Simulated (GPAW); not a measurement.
Input of a GPAW 26.7.0 run:

run.py

```python
from ase import Atoms
from ase.dft.bandgap import bandgap
from ase.io import write
from ase.units import GPa
from gpaw import GPAW, PW, setup_paths

setup_paths.insert(0, '.')

atoms = Atoms(['Pb', 'Ba', 'O', 'O', 'O'],
              cell=[[4.362221, 0.0, 0.0],
                    [0.0, 4.362221, 0.0],
                    [0.0, 0.0, 4.362221]],
              scaled_positions=[[0.0, 0.0, 0.0],
                                [0.5, 0.5, 0.5],
                                [0.5, 0.0, 0.0],
                                [0.0, 0.0, 0.5],
                                [0.0, 0.5, 0.0]],
              pbc=True)

calc = GPAW(mode=PW(600),
            xc='PBEsol',
            kpts={'size': (5, 5, 5), 'gamma': True},
            occupations={'name': 'fermi-dirac', 'width': 0.05},
            nbands=36,
            maxiter=120,
            txt='gpaw.txt')
atoms.calc = calc
energy = atoms.get_potential_energy()
forces = atoms.get_forces()
stress = atoms.get_stress()
calc.write('gs.gpw')
write('result.traj', atoms)
print(f'Energy: {energy:.6f} eV')
print('Forces (eV/A):')
print(forces.round(4))
print('Stress (GPa):', (stress / GPa).round(3))
print('Fermi level:', round(calc.get_fermi_level(), 4), 'eV')
print(f'Gap: {bandgap(calc)[0]:.4f} eV, direct: {bandgap(calc, direct=True)[0]:.4f} eV')
```

Potentials or basis: PAW data sets generated in the run's folder for this functional, pw.

Run with:

```console
$ gpaw-setup -f PBEsol Ba O Pb
$ OMP_NUM_THREADS=1 python run.py
```

(1) Predict the pressure.

(2) Predict the band gap on the k mesh.

Results:

(1) -9.3 GPa.

(2) none (metal or under the smearing width).

Caveat: the cutoff is short for stress and forces, so pressures can be off by a GPa or more.

The PBEsol single point behind this (5 atoms in its input) took 18 s (wall time) on one thread of Arm Neoverse V2. The host was shared with other jobs, which can slow a run.
